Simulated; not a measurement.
Wanted: the native input for a run.

```yaml
Task: band structure
Functional: PBEsol
Potentials_or_basis: built-in PAW
Cutoff: "420 eV (not typed: the program's choice for these potentials)"
k_mesh: 8 × 8 × 8
Occupations: fermi-dirac, width 0.05 eV
Spin: no spin polarisation
Path: "[[\"G\", \"X\", \"Y\", \"S\", \"G\", \"Z\", \"S1\", \"N\", \"P\", \"Y1\", \"Z\"], [\"X\", \"P\"]]"
Points_for_each_segment_of_the_path: 14
```

Crystal: CuCl2.

```
Cu Cl
1.0
    -2.25486    2.25486    6.85990
     2.25486   -2.25486    6.85990
     2.25486    2.25486   -6.85990
Cu Cl
1 2
Cartesian
  0.0000 0.0000 0.0000
  2.2549 0.0000 0.0000
  0.0000 2.2549 0.0000
```

Measurements of this composition are mostly on another form, of space group No. 12.

These files were run (other wordings do the same):

input.yaml

```yaml
crystal:
  lattice:
    - [-2.254859, 2.254859, 6.859903]
    - [2.254859, -2.254859, 6.859903]
    - [2.254859, 2.254859, -6.859903]
  atoms:
    - { symbol: Cu, position: [0.0, 0.0, 0.0] }
    - { symbol: Cl, position: [0.0, 0.5, 0.5] }
    - { symbol: Cl, position: [0.5, 0.0, 0.5] }
hamiltonian:
  xc: pbesol
  pseudopotentials: { kind: paw }
kpoints:
  mp_grid: { grid: [8, 8, 8] }
  band_path:
    path:
      - [[0.0, 0.0, 0.0], [-0.5, 0.5, 0.0], [-0.5, 0.5, -0.0540222707], [-0.2770111353, 0.2770111353, -0.2770111353], [0.0, 0.0, 0.0], [0.5, 0.5, -0.5], [0.2770111353, 0.7229888647, -0.7229888647], [0.0, 0.5, -0.5], [-0.25, 0.75, -0.25], [0.0540222707, 0.9459777293, -0.5], [0.5, 0.5, -0.5]]
      - [[-0.5, 0.5, 0.0], [-0.25, 0.75, -0.25]]
    npoints: 14
scf:
  occupations: { method: fermi_dirac, width: 0.05 }
  n_extra_bands: 7
output:
  forces: true
  stress: true
  eigenvalues: true
  fatbands: false
```

Potentials or basis: built-in PAW.

Launch:

```sh
$ dft run input.yaml --threads 2 --pin off --max-ram 5632MiB --backend cpu --events-out ev --progress --plain --runs-dir out
```

It gave:

* Pressure: -0.9 GPa
* Band gap on the k mesh: none (metal or under the smearing width)

Caveat: an odd number of electrons without spin polarisation forces a metal; a magnetic or distorted state may lie lower; the run has no spin polarisation; semilocal functionals often make such compounds metallic where correlation or magnetic order opens a gap, which also shifts bond lengths; the PAW data sets come from PBE, with cores solved anew for the run's functional, which leaves a small shift of forces and pressure.

Run time: 12 s on 2 threads of Intel(R) Xeon(R) Platinum 8259CL CPU @ 2.50GHz (Skylake/Cascade Lake) (shared host), peak memory 0.58 GiB.
